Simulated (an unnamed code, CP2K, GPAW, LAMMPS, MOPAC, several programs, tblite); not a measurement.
## What each method gives for Zn2SeS (R3m)

A 4-atom cell of Zn2SeS (R3m) from a materials database, relaxed with r2SCAN in the unnamed code, was computed with several methods. The symmetry is R3m (No. 160, trigonal); a = 3.908 Å, c = 19.162 Å in the conventional setting, 21.12 Å³ an atom. Zn is surrounded by 1 S at 2.33 Å and 3 Se at 2.42 Å; Zn is surrounded by 3 S at 2.37 Å and 1 Se at 2.45 Å; Se is surrounded by 4 Zn at 2.42–2.45 Å; S is surrounded by 4 Zn at 2.33–2.37 Å. Spin-unpolarised throughout; all numbers are computed.

```
CELL_PARAMETERS angstrom
1.95392 1.12810 6.38727
-1.95392 1.12810 6.38727
0.00000 -2.25619 6.38727
ATOMIC_POSITIONS crystal
Zn 0.00377 0.00377 0.00377
Zn 0.49639 0.49639 0.49639
Se 0.62444 0.62444 0.62444
S 0.12539 0.12539 0.12539
```

Gaps and times are for a single point on this cell; volume and bulk modulus come from each method's own relaxation or energy curve at fixed shape, which is too stiff where a cell has free coordinates or axes. Times are rough, from shared hosts (Arm Neoverse V1), and each method has its own mesh and cell size. A dagger marks a closed or tiny gap in a crystal that DFT finds insulating: a failure of the method or a wrong SCF state. A double dagger marks a value from a curve with shape and coordinates held. A star marks a curve whose lowest point is an end point. PM6 (MOPAC), PM7 (MOPAC), GFN1-xTB (tblite), GFN2-xTB (tblite) treat a cluster of cells at its zone centre, which samples few k points: where these miss a band edge, the gap comes out too large for that reason alone. Gaps from k meshes are read at a limited set of points (mesh, symmetry points, PBE's band edges), so each method's own least gap may be somewhat smaller. Force fields have no electrons; where one was fitted to this phase, its volume and modulus reflect the fit. xTB and the PM methods were fitted mostly to molecules, and can miss a solid's gap by electronvolts. Minimal bases can be far off for gaps. GLLB-SC's gap includes the derivative discontinuity. d marks a direct gap, i an indirect one (no mark: not told apart), a dash a value that wasn't computed or didn't pass its checks.

| method | kind | gap (eV) | own volume (Å³/atom) | bulk modulus (GPa) | atoms computed | processor time |
| --- | --- | --- | --- | --- | --- | --- |
| CdTeZnSeHgS0.sw (LAMMPS) | force field | – | 21.42 | 85‡ | 4 | – |
| light PBE (260 eV and a coarse mesh) | light plane-wave | 1.53 d | – | – | 4 | 2.9 s |
| GFN1-xTB (tblite) | tight binding | 0.00† | – | – | 108 | – |
| GFN2-xTB (tblite) | tight binding | 2.20 | 23.09*‡ | 40*‡ | 108 | – |
| PM6 (MOPAC) | semi-empirical | 2.37 | – | – | 108 | – |
| PBE | semilocal | 1.48 d | 21.82 | 63‡ | 4 | 20 s |
| PM7 (MOPAC) | semi-empirical | 1.93 | – | – | 108 | – |
| PBE/single zeta (GPAW) | small basis | 1.44 d | – | – | 4 | – |
| PBE/SZV (CP2K) | small basis | 1.92 d | 21.97‡ | 74‡ | 4 | – |
| r2SCAN | semilocal | 2.04 d | 21.12 | 72‡ | 4 | 48 s |
| PBE/DZVP (CP2K) | small basis | 1.48 d | 22.00‡ | 60‡ | 4 | – |
| GLLB-SC (GPAW) | model potential | 2.62 | – | – | 4 | – |

Against r2SCAN (2.04 eV) and with closed or daggered gaps left aside, the nearest gap at the points sampled is that of PM7 (MOPAC) (-0.11 eV) and the farthest that of PBE/single zeta (GPAW) (-0.60 eV). r2SCAN is only a yardstick of convenience: semilocal gaps usually lie below measured ones, which GLLB-SC and hybrids aim to mend.

Volumes against r2SCAN's: CdTeZnSeHgS0.sw (LAMMPS) +1.5 %, PBE +3.3 %.

The runs are scalar-relativistic, without spin-orbit coupling.
